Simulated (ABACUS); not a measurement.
Fe:

```xyz
2
Lattice="2.4342 0.0000 0.0000 -1.2171 2.1080 0.0000 0.0000 0.0000 3.8419" Properties=species:S:1:pos:R:3 pbc="T T T"
Fe    1.2171    0.7027    2.8815
Fe    0.0000    1.4054    0.9605
```

This isn't the form of Fe at room conditions, which is bcc.

| Item | Value |
| --- | --- |
| Program | ABACUS 3.10.1 |
| Task | relaxation of cell and atoms |
| Functional | r2SCAN |
| Potentials or basis | SG15 ONCV 1.2 PBE |
| Cutoff | 1361 eV |
| Density cutoff | 5442 eV |
| Basis | DZP LCAO (the cutoffs set its grid) |
| k mesh | 9 × 9 × 5 |
| Occupations | fermi-dirac, width 0.05 eV |
| Spin | collinear spin, ferromagnetic start |
| Starting moments | [3.0, 3.0] μB |

At the start: pressure 60.3 GPa; volume 9.86 Å³/atom.

**Question.** How do energy, volume and symmetry change on relaxing?

**Answer.** Over 10 steps the energy falls by 443.7 meV/atom and the volume is 12.44 Å³/atom (+26.2 %); space group P6_3/mmc (No. 194, to 0.05 Å); moment 5.95 μB per cell.

The path:
| step | energy change (eV) | largest force (eV/Å) | pressure (GPa) | volume (Å³) |
| --- | --- | --- | --- | --- |
| 1 | 0.0000 | 0.0000 | 60.35 | 19.71 |
| 2 | -0.0385 | 0.0000 | -25.99 | 32.81 |
| 3 | -0.8746 | 0.0000 | -2.55 | 25.21 |
| 4 | -0.8746 | 0.0000 | -2.55 | 25.21 |
| 5 | -0.8844 | 0.0000 | 2.65 | 24.54 |
| 6 | -0.8853 | 0.0000 | 1.43 | 24.69 |
| 7 | -0.8872 | 0.0000 | -0.18 | 24.91 |
| 8 | -0.8873 | 0.0000 | 0.09 | 24.87 |
| 9 | -0.8873 | 0.0000 | -0.03 | 24.88 |
| 10 | -0.8873 | 0.0000 | 0.01 | 24.88 |

Final structure:
```
Fe
1.0
     2.57603    0.00000    0.00000
    -1.28801    2.23090    0.00000
     0.00000    0.00000    4.32869
Fe
2
Direct
  0.66667 0.33333 0.75000
  0.33333 0.66667 0.25000
```

Caveat: the atomic orbitals were generated for these runs and aren't a published set; the volume moved by over 15 %; the potentials were made for another functional, which shifts forces and pressure; the basis of atomic orbitals isn't converged, which shifts pressures, moduli and gaps.

Time and hardware: the r2SCAN cell relaxation behind this (2 atoms in its input) needed 9.9 min on 4 MPI ranks of Intel Xeon Platinum 8488C (Sapphire Rapids). Launch command: `OMP_NUM_THREADS=1 mpirun -np 4 abacus > log`. The host was shared, so the time is rough.
